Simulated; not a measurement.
# NaRhO2 (R-3m): the band gap by level of theory

All numbers come from a PAW code. (Simulation; no magnetic order is allowed.)

NaRhO2 (R-3m) from a database of computed structures, relaxed with r2SCAN. The symmetry is R-3m (No. 166, trigonal); a = 3.116 Å, c = 15.321 Å in the conventional setting, 10.74 Å³ an atom. Na is surrounded by 6 O at 2.36 Å; Rh is surrounded by 6 O at 2.07 Å; O is surrounded by 3 Rh at 2.07 Å and 3 Na at 2.36 Å.

```
Na Rh O
1.0
     1.55809    0.89956    5.10688
    -1.55809    0.89956    5.10688
     0.00000   -1.79912    5.10688
Na Rh O
1 1 2
Cartesian
  0.0000 0.0000 0.0000
  0.0000 0.0000 7.6603
  0.0000 0.0000 11.7406
  0.0000 0.0000 3.5801
```

Relaxed lattice by functional, symmetry kept:
```
functional  k mesh  a (Å)   c (Å)  volume (Å³/atom)
       PBE   8×8×8  3.157  15.493             11.14
    r2SCAN   8×8×8  3.116  15.321             10.74
    PBEsol   8×8×8  3.120  15.224             10.70
       LDA   8×8×8  3.091  14.894             10.27
     HSE06   6×6×6  3.094  15.473             10.69
```

On this one geometry the levels give:

| level | k mesh | gap (eV) | kind | edges | least direct gap (eV) | rough cost |
| --- | --- | --- | --- | --- | --- | --- |
| LDA | 10×10×10 | 1.16 | indirect | (0.302, 0.302, 0.464) → (0.247, 0.247, -0.471) | 1.29 | 8 core-seconds |
| PBE+SOC | 10×10×10 | 1.30 | indirect | (0.302, 0.302, 0.464) → (0.247, 0.247, -0.471) | 1.43 | 50 core-seconds |
| r2SCAN | 10×10×10 | 1.72 | indirect | (0.302, 0.302, 0.464) → (0.247, 0.247, -0.471) | 1.87 | 16 core-seconds |
| HSE06 | 6×6×6 | 3.21 | indirect | (1/3, 1/3, -1/2) → (0.247, 0.247, -0.471) | 3.40 | 4 core-minutes |
| HSE06+SOC | 6×6×6 | 3.22 | indirect | (1/3, 1/3, -1/2) → (0.247, 0.247, -0.471) | 3.40 | 16 core-minutes |
| DDH-PBE0 | 6×6×6 | 2.88 | indirect | (1/3, 1/3, -1/2) → (0.247, 0.247, -0.471) | 3.04 | 4 core-minutes |
| PBE0 | 6×6×6 | 3.98 | indirect | (1/3, 1/3, -1/2) → (0.247, 0.247, -0.471) | 4.17 | 4 core-minutes |
| Hartree-Fock | 6×6×6 | 13.61 | indirect | (1/3, 1/3, -1/2) → (0.247, 0.247, -0.471) | 13.90 | 4 core-minutes |

Wave cutoffs: 420 eV, 500 eV (r2SCAN).
Points off the special ones are mesh points or PBE's searched band edges, reused at the other levels. PBE's own run along the path (1.33 eV) came before the search for the edges and missed one, so it isn't listed. Set aside, since their points miss a band edge that the other levels read or their mesh is too coarse: LC-ωPBE.
Costs come from shared machines and give only the order. The runs had 2 threads of Arm Neoverse V1 (shared host).

With HSE06 the valence top lies at k = (1/3, 1/3, -1/2) and the conduction bottom at k = (0.247, 0.247, -0.471), 3.21 eV higher; the smallest vertical gap, at k = (0.247, 0.247, -0.471), is 3.40 eV. Spin-orbit coupling changes the HSE06 gap by +0.01 eV, to 3.22 eV.

For gaps to 0.1 eV, spin-orbit coupling (up to 0.01 eV here) can be left out. Among these functionals the gap stays indirect.

r2SCAN (ground state on 8×8×8): The electronic dielectric tensor ε∞ is 7.04 along x and y, 3.44 along z. Born charges, averaged over directions: Na +1.18, Rh +2.59, O -1.88 e. PBE (ground state on 8×8×8): The electronic dielectric tensor ε∞ is 8.05 along x and y, 3.75 along z. Born charges, averaged over directions: Na +1.20, Rh +2.46, O -1.83 e.

Only the levels marked +SOC include spin-orbit coupling.

Coordinates of k points refer to the reciprocal vectors of the primitive cell of the runs.
